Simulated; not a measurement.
ZrAl$_{3}$: pressure against volume

ZrAl$_{3}$, Pm-3m, a = 4.105 Å. This isn't the usual stable structure of the compound. The program: PBE, PAW, 420 eV, Γ-centred 10×10×10 mesh on 4 atoms, Gaussian smearing 0.10 eV; no spin polarisation. Symmetry fixes shape and atoms, so the cell is only scaled; pressure is positive in compression.

| V (Å³/atom) | P (GPa) |
| --- | --- |
| 15.214 | 17.00 |
| 15.733 | ? |
| 16.251 | 7.20 |
| 16.770 | 3.31 |
| 17.289 | -0.03 |
| 17.807 | -2.90 |
| 18.326 | -5.35 |
| 19.017 | -8.05 |

Question: Take V0 = 17.289 Å³/atom, count pressures from its P0 = -0.03 GPa, fit the third-order Birch–Murnaghan form to the other rows, and predict the missing pressure.

Answer: With the Eulerian strain f = ½[(V0/V)^(2/3) − 1] and y = (P − P0)/[3f(1 + 2f)^(5/2)], the form is the line y = B0 + 1.5 B0 (B0′ − 4) f. Rows (f, y): 0.04449, 103.1; 0.02107, 103.2; 0.01026, 103.1; -0.00974, 103.2; -0.01904, 102.6; -0.03077, 101.8. Means f = 0.002712, y = 102.83; Σ(Δf)² = 0.003889, ΣΔfΔy = 0.05499; the slope is their ratio. y = 102.8 + 14.14 f GPa, so B0 = 102.8 GPa and B0′ = 4 + 2 × (14.14)/(3 × 102.8) = 4.09. At V = 15.733, f = 0.03245, y = 103.26 and P = 11.73 GPa. The run gave 11.72 GPa, so the fit is 0.01 GPa too high, within the rms miss on the fitted rows (0.03 GPa).

Wall-clock times with 4 atoms in the input, where recorded: PBE single point (7 runs), 1.4 to 1.9 s each; PBE cell relaxation, 6.1 s. They ran on one thread of AMD EPYC 9R45 (Zen 5). The times give a sense of scale, and aren't a controlled comparison. The hosts were shared with other jobs. The program was a development build.
